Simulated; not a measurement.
Here is a calculation.

File input.yaml:

```yaml
crystal:
  lattice:
    - [3.18, 0.0, 0.0]
    - [0.0, 3.18, 0.0]
    - [0.0, 0.0, 3.18]
  atoms:
    - { symbol: Pd, position: [0.0, 0.0, 0.0] }
    - { symbol: Ti, position: [0.5, 0.5, 0.5] }
kpoints:
  mp_grid: { grid: [8, 8, 8] }
scf:
  occupations: { method: gaussian, width: 0.015 }
hamiltonian:
  xc: pbe
  pseudopotentials: { kind: all_electron, lapw: { basis_error: 0.001 } }
output:
  forces: true
  stress: true
  eigenvalues: true
```

Potentials or basis: all-electron LAPW, scalar-relativistic.

Launch:

```sh
$ dft run input.yaml --threads 1 --pin off --max-ram 3072MiB --backend cpu --events-out ev --progress --plain --runs-dir out
```

Predict the band gap on the k mesh.

none (metal or under the smearing width).

Predict the pressure.

-0.4 GPa.

Timing: the PBE single point behind this (2 atoms in its input) took 12 s of wall time on one thread of Arm Neoverse V1, with a peak memory of 0.31 GiB. The host was shared with other jobs. The program was a development build.
